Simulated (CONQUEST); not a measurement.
# AlCo (Pm-3m) in CONQUEST: further runs

One crystal, AlCo, is run at these levels: PBE; tasks: single point.

Program: CONQUEST 1.3. These are calculated values, not measurements. Logs are shortened: lines on timing, memory, paths and dates and some standing lists are left out, and cuts for length are marked.

**1. The structure**

The structure is cubic, space group Pm-3m (No. 221). The conventional cell has a = 2.819 Å, b = 2.819 Å, c = 2.819 Å, α = 90.00°, β = 90.00°, γ = 90.00°. Co (site symmetry m-3m) is surrounded by 8 Al at 2.44 Å. Around Al (site symmetry m-3m) lie 8 Co at 2.44 Å.

The cell is a database's computed one.

**2. Single point, PBE, collinear spin, ferromagnetic start**

File Conquest_input:

```
IO.Title AlCo
IO.Coordinates coords.dat
IO.FractionalAtomicCoords T
IO.Iprint 2
IO.Iprint_init 1
General.NumberOfSpecies 2
General.PseudopotentialType hamann
AtomMove.TypeOfRun static
AtomMove.FullStress T
Grid.GridCutoff 150
DM.SolutionMethod diagon
Diag.MPMesh T
Diag.GammaCentred T
Diag.MPMeshX 7
Diag.MPMeshY 7
Diag.MPMeshZ 7
Diag.kT 0.00183747
minE.SCTolerance 1e-6
SC.MaxIters 100
IO.AtomChargeOutput T
Spin.SpinPolarised T
Spin.FixSpin F
SC.LinearMixingFactor 0.3
SC.MaxPulay 8
IO.DumpChargeDensity T
IO.DumpTotPot T
%block ChemicalSpeciesLabel
1 58.930 Co
2 26.980 Al
%endblock
%block Co
Atom.SpinNeUp 9.5000
Atom.SpinNeDn 7.5000
%endblock
%block Al
Atom.SpinNeUp 1.5000
Atom.SpinNeDn 1.5000
%endblock
```

File coords.dat:

```
    5.3278999018     0.0000000000     0.0000000000
    0.0000000000     5.3278999018     0.0000000000
    0.0000000000     0.0000000000     5.3278999018
2
  0.5000000000   0.5000000000   0.5000000000 1 T T T
  0.0000000000   0.0000000000   0.0000000000 2 T T T
```

Potentials or basis: PseudoDojo NC PBE, DZP, grid cutoff 150 Ha.

Launch:

```bash
> Conquest
```

Output:

```text
Simulation cell dimensions:     5.3279 a0 x     5.3279 a0 x     5.3279 a0

      Atomic coordinates (a0)
         Atom         X         Y         Z  Species
            1    2.6639    2.6639    2.6639        1
            2    0.0000    0.0000    0.0000        2

         Monkhorst-Pack mesh:   7 x   7 x   7 gamma-centred
        This calculation includes non-local pseudopotentials,
         with a maximum core radius of      8.23709393

    Job title: AlCo
    Job to be run: static calculation

    Ground state search:
      Support functions represented with PAO basis
      1:1 PAO to SF mapping
      Spin-polarised electrons; population difference free
      Solving for the K matrix using diagonalisation
      Using Fermi-Dirac smearing

    Integration grid size:     32 x   32 x   32

    Integration grid spacing:  0.166 a0 x 0.166 a0 x 0.166 a0

    Number of species:  2
    --------------------------------------------------------
    |   #  mass (au)  Charge (e)  SF Rad (a0)  NSF  Label  |
    --------------------------------------------------------
    |   1     58.930      17.000        6.993   19  Co     |
    |   2     26.980       3.000        8.491   13  Al     |
    --------------------------------------------------------
          SCF tolerance:                 0.00000100
          SCF iterations:               100

    The functional used will be GGA PBE96

           radial cut-off to be used is taken to be max PAO cut-off radius for this species:    6.783857

           greatest ang. mom. for making density from PAOs:  2

           radial cut-off to be used is taken to be max PAO cut-off radius for this species:    8.237094

           greatest ang. mom. for making density from PAOs:  2
    Minimum blocs/proc is      512. Maximum blocs/proc is      512
    set_atom_dens: In set_atomic_density, electrons (spin=1):      11.000000000000
    set_atom_dens: In set_atomic_density, electrons (spin=2):       9.000000000000
 matrix_size & matrix_size_padH =           32          32

    Screened ion int: energy:    -121.110355059076 Ha

    new_SC_potl: Starting.  Tolerance:  0.10000E-05

    PulayMixSC: Starting Pulay mixing, A_up =  0.300 A_dn =  0.300
    PulayMixSC: Spin populations are to be relaxed.
          Harris-Foulkes Energy            :      -155.370441449282566 Ha
          GroundState Energy (E-(1/2)TS)   :      -155.370703547405867 Ha
          Free Energy (E-TS)               :      -155.370965645529168 Ha
          DFT Total Energy                 :      -155.344746754897443 Ha
          Total number of electrons        :        20.000000000000483
          Number of electrons spin up      :        11.000000000000345
          Number of electrons spin down    :         9.000000000000139
          Spin polarisation (NeUP - NeDN)  :         2.000000000000206
    PulayMixSC: Pulay iteration     1 residual:              0.14109E-01
          Harris-Foulkes Energy            :      -155.370571547307264 Ha
          GroundState Energy (E-(1/2)TS)   :      -155.370883965113478 Ha
          Free Energy (E-TS)               :      -155.371196382919720 Ha
          DFT Total Energy                 :      -155.360061262686628 Ha
          Total number of electrons        :        20.000010036083594
          Number of electrons spin up      :        10.817667579990143
          Number of electrons spin down    :         9.182342456093451
          Spin polarisation (NeUP - NeDN)  :         1.635325123896692
    PulayMixSC: Pulay iteration     2 residual:              0.10374E-01
          Harris-Foulkes Energy            :      -155.373769109423790 Ha
          GroundState Energy (E-(1/2)TS)   :      -155.374011357123777 Ha
          Free Energy (E-TS)               :      -155.374253604823764 Ha
          DFT Total Energy                 :      -155.361112984851530 Ha
          Total number of electrons        :        20.000016362996458
          Number of electrons spin up      :        10.656300439498738
          Number of electrons spin down    :         9.343715923497721
          Spin polarisation (NeUP - NeDN)  :         1.312584516001017
    PulayMixSC: Pulay iteration     3 residual:              0.89806E-02
          Harris-Foulkes Energy            :      -155.376512214583443 Ha
          GroundState Energy (E-(1/2)TS)   :      -155.376724209441647 Ha
          Free Energy (E-TS)               :      -155.376936204299852 Ha
          DFT Total Energy                 :      -155.377281936086774 Ha
          Total number of electrons        :        20.000037593352026
          Number of electrons spin up      :        10.148555348029532
          Number of electrons spin down    :         9.851482245322494
          Spin polarisation (NeUP - NeDN)  :         0.297073102707039
    PulayMixSC: Pulay iteration     4 residual:              0.29833E-02
          Harris-Foulkes Energy            :      -155.377065992089399 Ha
          GroundState Energy (E-(1/2)TS)   :      -155.377245607839825 Ha
          Free Energy (E-TS)               :      -155.377425223590251 Ha
          DFT Total Energy                 :      -155.377706586558190 Ha
          Total number of electrons        :        20.000035425416105
          Number of electrons spin up      :        10.130205773937876
          Number of electrons spin down    :         9.869829651478229
          Spin polarisation (NeUP - NeDN)  :         0.260376122459647
    PulayMixSC: Pulay iteration     5 residual:              0.27947E-02
          Harris-Foulkes Energy            :      -155.379100142987198 Ha
          GroundState Energy (E-(1/2)TS)   :      -155.379164329120499 Ha
          Free Energy (E-TS)               :      -155.379228515253800 Ha
          DFT Total Energy                 :      -155.375732877232196 Ha
          Total number of electrons        :        20.000033570319850
          Number of electrons spin up      :         9.811384396128172
          Number of electrons spin down    :        10.188649174191680
          Spin polarisation (NeUP - NeDN)  :        -0.377264778063507
    PulayMixSC: Pulay iteration     6 residual:              0.26976E-02
          Harris-Foulkes Energy            :      -155.378980909522028 Ha
          GroundState Energy (E-(1/2)TS)   :      -155.379046526310390 Ha
          Free Energy (E-TS)               :      -155.379112143098723 Ha
          DFT Total Energy                 :      -155.378905866122864 Ha
          Total number of electrons        :        20.000032077091305
          Number of electrons spin up      :         9.969736478303624
          Number of electrons spin down    :        10.030295598787680
          Spin polarisation (NeUP - NeDN)  :        -0.060559120484056
    PulayMixSC: Pulay iteration     7 residual:              0.47890E-03
          Harris-Foulkes Energy            :      -155.379018517589373 Ha
          GroundState Energy (E-(1/2)TS)   :      -155.379085652558473 Ha
          Free Energy (E-TS)               :      -155.379152787527573 Ha
          DFT Total Energy                 :      -155.379020403543365 Ha
          Total number of electrons        :        20.000031796344309
          Number of electrons spin up      :         9.984027107098603
          Number of electrons spin down    :        10.016004689245706
          Spin polarisation (NeUP - NeDN)  :        -0.031977582147103
    PulayMixSC: Pulay iteration     8 residual:              0.16978E-03
          Harris-Foulkes Energy            :      -155.379022393759300 Ha
          GroundState Energy (E-(1/2)TS)   :      -155.379089562327863 Ha
          Free Energy (E-TS)               :      -155.379156730896398 Ha
          DFT Total Energy                 :      -155.379018588906774 Ha
          Total number of electrons        :        20.000031696644079
          Number of electrons spin up      :         9.986413980303904
          Number of electrons spin down    :        10.013617716340177
          Spin polarisation (NeUP - NeDN)  :        -0.027203736036272
    PulayMixSC: Pulay iteration     9 residual:              0.14560E-03
          Harris-Foulkes Energy            :      -155.379023819396934 Ha
          GroundState Energy (E-(1/2)TS)   :      -155.379090833093699 Ha
          Free Energy (E-TS)               :      -155.379157846790434 Ha
          DFT Total Energy                 :      -155.379024404145810 Ha
          Total number of electrons        :        20.000031927334334
          Number of electrons spin up      :         9.992231555425176
          Number of electrons spin down    :        10.007800371909157
          Spin polarisation (NeUP - NeDN)  :        -0.015568816483981
    PulayMixSC: Pulay iteration    10 residual:              0.85174E-04
          Harris-Foulkes Energy            :      -155.379024719704148 Ha
          GroundState Energy (E-(1/2)TS)   :      -155.379091773590062 Ha
          Free Energy (E-TS)               :      -155.379158827475976 Ha
          DFT Total Energy                 :      -155.379024737263364 Ha
          Total number of electrons        :        20.000031843273035
          Number of electrons spin up      :         9.999420234855723
          Number of electrons spin down    :        10.000611608417314
          Spin polarisation (NeUP - NeDN)  :        -0.001191373561591
    PulayMixSC: Pulay iteration    11 residual:              0.12334E-04
          Harris-Foulkes Energy            :      -155.379024732948807 Ha
          GroundState Energy (E-(1/2)TS)   :      -155.379091790482136 Ha
          Free Energy (E-TS)               :      -155.379158848015493 Ha
          DFT Total Energy                 :      -155.379024742059357 Ha
          Total number of electrons        :        20.000031663757113
          Number of electrons spin up      :         9.999322889443111
          Number of electrons spin down    :        10.000708774314003
          Spin polarisation (NeUP - NeDN)  :        -0.001385884870892
    PulayMixSC: Pulay iteration    12 residual:              0.89313E-05
          Harris-Foulkes Energy            :      -155.379024838741032 Ha
          GroundState Energy (E-(1/2)TS)   :      -155.379091897744274 Ha
          Free Energy (E-TS)               :      -155.379158956747546 Ha
          DFT Total Energy                 :      -155.379024839230567 Ha
          Total number of electrons        :        20.000031393301185
          Number of electrons spin up      :         9.999890608161101
          Number of electrons spin down    :        10.000140785140086
          Spin polarisation (NeUP - NeDN)  :        -0.000250176978986
    PulayMixSC: Pulay iteration    13 residual:              0.20688E-05
          Harris-Foulkes Energy            :      -155.379024806646186 Ha
          GroundState Energy (E-(1/2)TS)   :      -155.379091865925972 Ha
          Free Energy (E-TS)               :      -155.379158925205758 Ha
          DFT Total Energy                 :      -155.379024806644537 Ha
          Total number of electrons        :        20.000031708655477
          Number of electrons spin up      :        10.000008889802318
          Number of electrons spin down    :        10.000022818853157
          Spin polarisation (NeUP - NeDN)  :        -0.000013929050839
    PulayMixSC: Pulay iteration    14 residual:              0.96952E-07
    PulayMixSC: Reached SCF tolerance of  0.96952E-07 after     14 iterations
      | Number of electrons (u/d)=        10.000009       10.000023
      |* band energy as 2Tr[K.H] =       -26.834022902134073 Ha
      |  screened ion-ion energy =      -121.110355059076142 Ha
      |  Ha correction           =        -0.460248581400967 Ha
      |  XC correction           =        -6.974398209339699 Ha
      | GS Energy as E-(1/2)TS   =      -155.379091865925972 Ha
      | Free Energy as E-TS      =      -155.379158925205758 Ha
      |* Harris-Foulkes energy   =      -155.379024806646186 Ha
      |* DFT total energy        =      -155.379024806644537 Ha
      |  estimated accuracy      =        -0.000000000001648 Ha

    force: Forces on atoms (Ha/a0)
    force:  Atom   X              Y              Z
    force:     1  -0.0000000000  -0.0000000000  -0.0000000000
    force:     2   0.0000000000  -0.0000000000  -0.0000000000

    force: Maximum force :        0.00000000(Ha/a0) on atom         1 in z direction
    force: Force Residual:        0.00000000 Ha/a0
    force: Total stress:        -10.33998402     0.00000000     0.00000000 GPa
                             0.00000000   -10.33998402     0.00000000
                             0.00000000     0.00000000   -10.33998402
    force: Average pressure:     10.33998402 GPa

    force: Finished force
    get_E_and_F: Change in energy during last step of electronic optimisation:  0.32095E-07

    BIBLIOGRAPHY: Please consider citing the following references in the conquest.bib file

    CONQUEST:         Bowler2002pt, Miyazaki2004, Nakata2020
    Basis:            Bowler2019
    DM:               Bowler:2006xr
    Pseudopotentials: Hamann2013, Bowler2019
    XC functional:    Perdew1996
```

It took 2.8 min on 1 thread of Intel Xeon 6975P-C (Granite Rapids), shared host; peak memory 0.68 GiB.

Results:

| Quantity | Value |
| --- | --- |
| Free energy | -4228.0823 eV |
| Pressure | 10.3 GPa |
| Band gap on the k mesh | none (metal or under the smearing width) |
| Net moment | 0.00 μB per cell |
| Mulliken charges | Co -0.55; Al +0.55 e |

Caveat: Mulliken charges move with the basis; the starting moments collapsed, and a magnetic state may lie lower; the basis of atomic orbitals isn't converged, which shifts pressures, moduli and gaps.

**3. Single point, PBE, collinear spin, ferromagnetic start (atoms moved at random, drawn with an rms of 0.05 Å)**

Changes to Conquest_input since step 2:

```diff
@@ -24,4 +24,2 @@
 SC.MaxPulay 8
-IO.DumpChargeDensity T
-IO.DumpTotPot T
 %block ChemicalSpeciesLabel
```

File coords.dat:

```
    5.3278999018     0.0000000000     0.0000000000
    0.0000000000     5.3278999018     0.0000000000
    0.0000000000     0.0000000000     5.3278999018
2
  0.4987670000   0.4935050000   0.4811750000 1 T T T
  0.9978660000   0.9935820000   0.0089450000 2 T T T
```

Potentials or basis: PseudoDojo NC PBE, DZP, grid cutoff 150 Ha.

Launch:

```bash
> Conquest
```

Run time: 2.8 min. Hardware: 1 thread of Intel Xeon 6975P-C (Granite Rapids), shared host; peak memory 0.67 GiB.

Results (log left out):

```yaml
Free_energy: -4228.0568 eV
Pressure: 10.6 GPa
Largest_force: 0.661 eV/Å
Band_gap_on_the_k_mesh: none (metal or under the smearing width)
Net_moment: 0.00 μB per cell
Mulliken_charges: Co -0.54; Al +0.54 e
```

Forces in eV/Å, atoms in the order of the input:
```
Co  -0.017  0.014  0.659
Al   0.022  0.000 -0.661
```

Stress tensor (GPa, compression positive):
```
10.77 -0.02 -0.09
-0.02 10.76  0.04
-0.09  0.04 10.26
```

Caveat: Mulliken charges move with the basis; the starting moments collapsed, and a magnetic state may lie lower; the basis of atomic orbitals isn't converged, which shifts pressures, moduli and gaps.
